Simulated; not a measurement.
Ac:

```
CELL_PARAMETERS angstrom
0.00000 2.65550 2.65550
2.65550 0.00000 2.65550
2.65550 2.65550 0.00000
ATOMIC_POSITIONS crystal
Ac 0.00000 0.00000 0.00000
```

Base run:

| Item | Value |
| --- | --- |
| Program | unnamed code |
| Functional | PBEsol |
| Potentials or basis | all-electron LAPW, scalar-relativistic |
| Cutoff | 115 eV |
| Density cutoff | 461 eV |
| Basis error allowed | 0.001 eV/atom |
| k mesh | 9 × 9 × 9 |
| Occupations | fermi-dirac, width 0.05 eV |
| Spin | no spin polarisation |

Its results: pressure 3.8 GPa.

Problem. After a change of settings the same cell gave: pressure 2.7 GPa. Which change was it?
A. functional from PBEsol to LDA
B. potentials or basis from all-electron LAPW, scalar-relativistic to all-electron LAPW, non-relativistic
C. potentials or basis from all-electron LAPW, scalar-relativistic to all-electron LAPW, inner shells corrected to Dirac's equation
D. potentials or basis from all-electron LAPW, scalar-relativistic to all-electron PAW datasets made for the crystal

Solution. A.

LDA binds more tightly than PBEsol, so the same cell stands under less pressure.

Not every run made on this cell is shown here.

Wall times: LDA band structure, 2.3 s; PBEsol band structure (5 runs), 2.5 to 4.6 s each. They ran on 2 threads of AMD EPYC 7R43 (Zen 3) or Arm Neoverse V1. This isn't a like-for-like benchmark. The hosts were shared, and the program was a development build.
